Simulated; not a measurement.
LaGa2, DFT, PBEsol, all-electron LAPW, scalar-relativistic, run on 1 thread of Arm Neoverse V1 on a shared host.

Structure: COD 8101139, as refined from experiment and not relaxed. The listed cell was then made from it by scaling, straining or moving an atom.

Command: `dft run input.yaml --threads 1 --pin off --max-ram 4096MiB --backend cpu --events-out ev --progress --plain --runs-dir out`

```yaml
crystal:
  lattice:
    - [4.3092014419, -0.0215460072, -0.0215460072]
    - [-2.1732601106, 3.7426509223, -0.007886386]
    - [-0.0221255, -0.0221255, 4.4251]
  atoms:
    - { symbol: La, position: [0.0, 0.0, 0.0] }
    - { symbol: Ga, position: [0.6666666667, 0.3333333333, 0.5] }
    - { symbol: Ga, position: [0.3333333333, 0.6666666667, 0.5] }
kpoints:
  mp_grid: { grid: [11, 11, 9] }
  band_path:
    path:
      - [0.0, 0.0, 0.0]
      - [0.0, 0.0, 0.5]
      - [-0.5, 0.5, 0.0]
      - [0.0, 0.0, 0.0]
      - [0.0, -0.5, 0.0]
      - [-0.5, 0.0, 0.5]
      - [0.0, 0.0, 0.0]
      - [-0.5, 0.0, 0.0]
      - [0.0, -0.5, 0.5]
    npoints: 5
scf:
  occupations: { method: fermi_dirac, width: 0.05 }
hamiltonian:
  xc: pbesol
  pseudopotentials: { kind: all_electron, lapw: { basis_error: 0.0005 } }
output:
  forces: true
  stress: true
  eigenvalues: true
```

Problem. How large is the problem that the program sets up?

Solution. 545 irreducible k-points, 1019 plane waves at Γ, 43 bands.

Problem. Estimate the wall time and the peak memory.

Solution. 10 min of wall time for 9 SCF iterations, with a peak of 3.8 GiB. Times on shared machines scatter by tens of per cent.
